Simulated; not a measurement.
Crystal: CuO.

```
CELL_PARAMETERS angstrom
4.16094 0.00000 0.00000
0.00000 4.16094 0.00000
0.00000 0.00000 3.88764
ATOMIC_POSITIONS crystal
Cu 0.50000 0.00000 0.50000
Cu 0.00000 0.50000 0.50000
Cu 0.00000 0.00000 0.00000
O 0.00000 0.00000 0.50000
O 0.50000 0.00000 0.00000
O 0.00000 0.50000 0.00000
```

Measurements of this composition are mostly on another form, of space group No. 15.

Base run:

```yaml
Program: an electronic-structure code
Functional: r2SCAN
Potentials_or_basis: built-in PAW
Cutoff: 500 eV
Density_cutoff: 2000 eV
k_mesh: 7 × 7 × 7
Occupations: fermi-dirac, width 0.05 eV
Spin: no spin polarisation
```

Its results: band gap on the k mesh none (metal or under the smearing width); pressure -4.8 GPa.

**Question.** After a change of settings the same cell gave: band gap on the k mesh none (metal or under the smearing width); pressure -5.5 GPa. Which change was it?
A. functional from r2SCAN to BLYP; cutoff from 500 eV to 420 eV; density cutoff from 2000 eV to 1680 eV
B. functional from r2SCAN to LDA; cutoff from 500 eV to 420 eV; density cutoff from 2000 eV to 1680 eV
C. functional from r2SCAN to PBEsol; cutoff from 500 eV to 420 eV; density cutoff from 2000 eV to 1680 eV
D. functional from r2SCAN to PBEsol; cutoff from 500 eV to 420 eV; density cutoff from 2000 eV to 1680 eV; hubbard terms from none to Cu d U = 4.5 eV; hubbard projectors from none to ortho-atomic (the default)

**Answer.** C.

Caveats: an odd number of electrons without spin polarisation forces a metal; a magnetic or distorted state may lie lower; the run has no spin polarisation; semilocal functionals often make such compounds metallic where correlation or magnetic order opens a gap, which also shifts bond lengths; the PAW data sets come from PBE, with cores solved anew for the run's functional, which leaves a small shift of forces and pressure.

Not every run made on this cell is shown here.

Run times: 6 timed runs behind this (inputs of 6 atoms) took 12 to 21 s of wall time each (median 15 s), on 2 threads of Arm Neoverse V1 or Arm Neoverse V2. For example: PBEsol+U band structure (2 runs), 14 to 16 s each; r2SCAN band structure, 21 s. Launch command: `dft run input.yaml --threads 2 --pin off --max-ram 5632MiB --backend cpu --events-out ev --progress --plain --runs-dir out`. This isn't a like-for-like benchmark. The hosts were shared, and the program was a development build.
